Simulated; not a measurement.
Write the native input for the program that does the following.

| Property | Result |
| --- | --- |
| Task | single point |
| Functional | PBEsol |
| Potentials or basis | built-in PAW |
| Cutoff | 420 eV (not typed: the program's choice for these potentials) |
| k mesh | 6 × 6 × 6 |
| Occupations | fermi-dirac, width 0.05 eV |
| Spin | collinear spin, ferrimagnetic start |
| Starting moments | [0.0, 0.0, 0.0, 0.0, 4.0, -2.0, 4.0, -2.0] μB |

The system is MnGe.

```
CELL_PARAMETERS angstrom
4.72500 0.00000 0.00000
0.00000 4.72500 0.00000
0.00000 0.00000 4.72500
ATOMIC_POSITIONS crystal
Ge 0.15764 0.15764 0.15764
Ge 0.65764 0.34236 0.84236
Ge 0.84236 0.65764 0.34236
Ge 0.34236 0.84236 0.65764
Mn 0.86289 0.86289 0.86289
Mn 0.36289 0.63711 0.13711
Mn 0.13711 0.36289 0.63711
Mn 0.63711 0.13711 0.36289
```

The cell is a database's computed one.

These files were run (other wordings do the same):

input.yaml

```yaml
crystal:
  lattice:
    - [4.72500306, 0.0, 0.0]
    - [0.0, 4.72500306, 0.0]
    - [0.0, 0.0, 4.72500306]
  atoms:
    - { symbol: Ge, position: [0.15763663, 0.15763663, 0.15763663] }
    - { symbol: Ge, position: [0.65763663, 0.34236337, 0.84236337] }
    - { symbol: Ge, position: [0.84236337, 0.65763663, 0.34236337] }
    - { symbol: Ge, position: [0.34236337, 0.84236337, 0.65763663] }
    - { symbol: Mn, position: [0.86288818, 0.86288818, 0.86288818], spin: 4.0 }
    - { symbol: Mn, position: [0.36288818, 0.63711182, 0.13711182], spin: -2.0 }
    - { symbol: Mn, position: [0.13711182, 0.36288818, 0.63711182], spin: 4.0 }
    - { symbol: Mn, position: [0.63711182, 0.13711182, 0.36288818], spin: -2.0 }
hamiltonian:
  xc: pbesol
  pseudopotentials: { kind: paw }
magnetization:
  spin_polarized: true
kpoints:
  mp_grid: { grid: [6, 6, 6] }
scf:
  occupations: { method: fermi_dirac, width: 0.05 }
output:
  forces: true
  stress: true
  eigenvalues: true
```

Potentials or basis: built-in PAW.

Launch:

```bash
$ dft run input.yaml --threads 4 --pin off --max-ram 11264MiB --backend cpu --events-out ev --progress --plain --runs-dir out
```

It gave:

* Pressure: -4.3 GPa
* Largest force: 0.071 eV/Å
* Band gap on the k mesh: none (metal or under the smearing width)
* Net moment: 7.70 μB per cell
* Absolute moment: 9.04 μB per cell
* Site moments: Ge -0.09; Mn +2.00 μB

Caveat: the PAW data sets come from PBE, with cores solved anew for the run's functional, which leaves a small shift of forces and pressure; the starting moments weren't kept.

Run time: 3.3 min on 4 threads of Arm Neoverse V1, with other jobs on the host, peak memory 3.7 GiB.
